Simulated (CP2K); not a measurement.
**MoPt under changes of volume**

One of the cells (15.605 Å³/atom); the others are scaled copies at fixed shape and fractional positions:

```
Pt Mo
1.0
     2.82147    0.00000    0.00000
    -1.41074    2.44347    0.00000
     0.00000    0.00000    4.52709
Pt Mo
1 1
Direct
  0.33333 0.66667 0.50000
  0.66667 0.33333 0.00000
```

The cell comes from a database or a generator and needn't be the stable form of this composition.

```yaml
Program: CP2K 2026.2
Functional: PBEsol
Potentials_or_basis: POTENTIAL_UZH Pt GTH-PBE-q18, Mo GTH-PBE-q14; TZVP-MOLOPT-PBE-GTH basis
Density_cutoff: 6123 eV
k_mesh: 11 × 11 × 6
Occupations: fermi-dirac, width 0.05 eV
Spin: no spin polarisation
```

| volume (Å³/atom) | energy over the lowest point (meV/atom) | pressure (GPa) |
| --- | --- | --- |
| 14.669 | ? | ? |
| 14.981 | 0.00 | 1.9 |
| 15.293 | 2.41 | -4.1 |
| 15.605 | 15.86 | -9.5 |
| 15.917 | 39.08 | -14.2 |
| 16.230 | 70.97 | -18.4 |
| 16.542 | 110.51 | -22.1 |

What does the run at 14.669 Å³/atom give?

Energy over the lowest point 10.03 meV/atom; pressure 8.6 GPa.

Worked out: A Birch-Murnaghan fit of order 3 (a polynomial in V^(-2/3)) to the other rows has its minimum at 15.07 Å³/atom with B0 = V·E''(V) = 297 GPa and B' = 4.9 at fixed shape and positions, which overstates the stiffness. It gives 10.00 meV/atom at 14.669 Å³/atom, against the run's 10.03, and -dE/dV = 8.6 GPa, against 8.6.

Energies are extrapolated to zero smearing.

Caveats: the potentials were made for another functional, which shifts forces and pressure; the basis of atomic orbitals isn't converged, which shifts pressures, moduli and gaps.

Timing: 7 timed runs behind this (PBEsol single point; inputs of 2 atoms) took 84 s to 2.3 min of wall time each (median 1.7 min), on one thread of Arm Neoverse V2. Launch command: `OMP_NUM_THREADS=1 cp2k.psmp -i mopt_eos.inp -o mopt_eos.out`. The hosts were shared, so the times are rough.
